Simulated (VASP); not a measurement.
Runs of VASP 6.6.1 on BP. It takes space group F-43m (No. 216, cubic). The conventional cell has a = 4.538 Å, b = 4.538 Å, c = 4.538 Å, α = 90.00°, β = 90.00°, γ = 90.00°. Around P (site symmetry -43m) lie 4 B at 1.97 Å. B (site symmetry -43m) has 4 P at 1.97 Å as nearest neighbours. 

| task | level | cell | k mesh | cutoff (eV) | grid for exact exchange (PRECFOCK) | exchange at q = 0 | ions in elastic constants | mesh quality | gap on the mesh (eV) | pressure (GPa) | relaxed volume (Å³/atom) |
| --- | --- | --- | --- | --- | --- | --- | --- | --- | --- | --- | --- |
| relaxation of cell and atoms | MS2 | relaxed | 10 × 10 × 10 | 600 | - | - | - | not flagged | 1.70 | 0.0 | (b) |
| relaxation of cell and atoms | r2SCAN+D3(BJ) | relaxed | 10 × 10 × 10 | 600 | - | - | - | not flagged | 1.43 | 0.0 | 11.49 |
| relaxation of cell and atoms | TPSSh | relaxed | 5 × 5 × 5 | 600 | Fast | default | - | coarse | 1.84 | -0.1 | - |
| relaxation of cell and atoms | r2SCAN | relaxed | 10 × 10 × 10 | 600 | - | - | - | not flagged | 1.44 | 0.0 | (a) |
| relaxation of the atoms | r2SCAN | atoms relaxed from: atoms moved at random, drawn with an rms of 0.02 Å | 10 × 10 × 10 | 520 | - | - | - | not flagged | 1.44 | -0.7 | - |

Alike in all rows: potentials or basis VASP PAW PBE potentials, release 64 (P, B); no spin polarisation; smearing gaussian 0.05 eV.

Task: Fill in the values left out.

Result: (a) 11.64; (b) 11.55.

Caveats: some runs use coarse meshes; the PAW data sets were made with another functional, which shifts forces and pressure a little; the relaxation stopped at its first step, so nothing moved (some runs); an odd mesh through Γ misses points on the zone boundary, where band edges often lie (some runs).

Wall times with 2 atoms in the input: TPSSh cell relaxation, 52 s; r2SCAN+D3(BJ) cell relaxation, 82 s; r2SCAN cell relaxation, 86 s; MS2 cell relaxation, 1.7 min; r2SCAN relaxation, 6.7 min. They ran on one MPI rank of Intel Xeon Platinum 8488C (Sapphire Rapids). Launch command: `mpirun -np 1 vasp_std > vasp.out`. This isn't a like-for-like benchmark. The hosts were shared with other jobs, which can slow a run.
